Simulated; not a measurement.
# YCo5 (P6/mmm): which magnetic order lies lowest

One table from this session's results is given with a row withheld; the runs are named, their logs left out.

Method: DFT r²SCAN, scalar-relativistic, plane waves, PAW.

2 further runs of the same task are left out: 2 set aside as unsound or not needed.

### The system as given

It takes space group P6/mmm (No. 191, hexagonal). Conventional cell: a = 4.948 Å, b = 4.948 Å, c = 3.895 Å, α = 90.00°, β = 90.00°, γ = 120.00°. Y (site symmetry 6/mmm) is surrounded by 18 Co at 2.86 to 3.15 Å. Around Co (site symmetry -6m2) lie 6 Co at 2.42 Å. Co (site symmetry mmm) is surrounded by 8 Co at 2.42 to 2.47 Å.

Structure file:

```
CELL_PARAMETERS angstrom
4.94833 0.00000 0.00000
-2.47417 4.28538 0.00000
0.00000 0.00000 3.89512
ATOMIC_POSITIONS crystal
Y 0.00000 0.00000 0.00000
Co 0.33333 0.66667 0.00000
Co 0.66667 0.33333 0.00000
Co 0.50000 0.00000 0.50000
Co 0.50000 0.50000 0.50000
Co 0.00000 0.50000 0.50000
```

This cell comes from an earlier session at r²SCAN: 13.766 Å³/atom at 0.00 GPa, on a 10×10×10 mesh.

Set-up of the first run:

File input.yaml:

```yaml
crystal:
  lattice:
    - [4.9483345071, 0.0, 0.0]
    - [-2.4741672535, 4.2853833896, 0.0]
    - [0.0, 0.0, 3.8951165138]
  atoms:
    - { symbol: "Y", position: [0.0, 0.0, 0.0] }
    - { symbol: Co, position: [0.3333333333, 0.6666666667, 0.0], spin: 1.5 }
    - { symbol: Co, position: [0.6666666667, 0.3333333333, 0.0], spin: 1.5 }
    - { symbol: Co, position: [0.5, 0.0, 0.5], spin: -1.5 }
    - { symbol: Co, position: [0.5, 0.5, 0.5], spin: -1.5 }
    - { symbol: Co, position: [0.0, 0.5, 0.5], spin: -1.5 }
basis:
  ecutwfc: 500
  ecutrho_ratio: 4
kpoints:
  mp_grid: { grid: [10, 10, 10] }
hamiltonian:
  xc: r2scan
scf:
  occupations: { method: gaussian, width: 0.05 }
  lower_state_search: "off"
output:
  forces: true
  stress: true
  eigenvalues: true
  populations: true
magnetization:
  spin_polarized: true
```

The run is started by

```bash
$ dft run input.yaml --threads 4 --pin off --max-ram 10240MiB --backend cpu --events-out ev --progress --plain --runs-dir out
```

Steps of the session up to this table: Ferrimagnetic, in the cell as typed; Ferromagnetic, larger cell; Antiferromagnetic, propagation vector (0, 0, 1/2); No spin polarisation.

One of the session's tables, all rows but one given; the rest of the session is left out.

| order | above the lowest (meV/atom) | largest moment (μB) | pressure (GPa) |
| --- | --- | --- | --- |
| ferromagnetic | ? | ? | ? |
| ferrimagnetic, in the cell as typed | 298.4 | 1.50 | -1.8 |
| antiferromagnetic, propagation vector (0, 0, 1/2) | 152.4 | 1.79 | -0.1 |
| no spin polarisation | 388.0 | 0.00 | -11.7 |

Q: Estimate the row for ferromagnetic from the others.

As computed: above the lowest (meV/atom): 0.0; largest moment (μB): 1.86; pressure (GPa): 0.0. In the column «above the lowest (meV/atom)» it is the lowest.

The first row is the run of the earlier session that started with parallel moments (-4919.6588 eV/atom).

To keep in mind: Only these orders were tried, at zero temperature; the one found in experiment may not be among them. Warnings in the runs' records: stability check not made.

Wall-clock times, where recorded: r2SCAN single point (4 runs, 6 to 12 atoms), 28 s to 2.7 min each; r2SCAN fixed-volume relaxation (6 atoms), 3.1 min. They ran on 4 threads of Intel Xeon Platinum 8259CL (Skylake/Cascade Lake). Each time covers all that its run computed. The hosts were shared, and the program was a development build.
